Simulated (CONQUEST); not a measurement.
GaN:

```
Ga N
1.0
     3.18693    0.00000    0.00000
     0.00000    3.18693    0.00000
     0.00000    0.00000    4.50700
Ga N
2 2
Direct
  0.00000 0.00000 0.00000
  0.50000 0.50000 0.50000
  0.00000 0.50000 0.75000
  0.50000 0.00000 0.25000
```

The cell is a database's computed one.

| Item | Value |
| --- | --- |
| Program | CONQUEST 1.3 |
| Task | single point |
| Functional | PBE |
| Potentials or basis | PseudoDojo NC PBE, SZ, grid cutoff 150 Ha |
| k mesh | 8 × 8 × 6 |
| Occupations | fermi-dirac, width 0.05 eV |
| Spin | no spin polarisation |

On this cell: pressure 15.6 GPa; largest force zero by symmetry; band gap on the k mesh 1.86 eV.

The same run follows on a disturbed copy (atoms moved at random, drawn with an rms of 0.05 Å):

```
CELL_PARAMETERS angstrom
3.18693 0.00000 0.00000
0.00000 3.18693 0.00000
0.00000 0.00000 4.50700
ATOMIC_POSITIONS crystal
Ga 0.49706 0.50406 0.50237
Ga 0.99706 0.00406 0.00237
N 0.00197 0.49715 0.74535
N 0.50197 0.99715 0.24535
```

Task: What does the disturbed cell give?

Result: The energy moves by +6.8 meV/atom; pressure 15.8 GPa; largest force 0.650 eV/Å; band gap on the k mesh 1.75 eV.

Forces on the atoms (eV/Å):
```
Ga   0.284 -0.305 -0.499
Ga   0.284 -0.305 -0.499
N   -0.274  0.286  0.497
N   -0.274  0.286  0.497
```

The forces don't sum to zero, so they hold noise of the program's grid.

Caveats: the atomic basis is small; the basis of atomic orbitals isn't converged, which shifts pressures, moduli and gaps; so large a pressure means that the cell lies far from this level's equilibrium, or that cutoff or potentials fall short (some runs); the run breaks the cell's symmetry a little (some runs); the box holds several primitive cells, so bands are folded and the points are those of the box's own zone (some runs).

A k mesh can miss the band edges.

Of two timed runs behind this (PBE single point), the shorter took 49 s of wall time and the longer 50 s, on one thread of Intel Xeon Platinum 8259CL (Skylake/Cascade Lake). Launch command: `OMP_NUM_THREADS=1 Conquest`. The hosts were shared, so the times are rough.
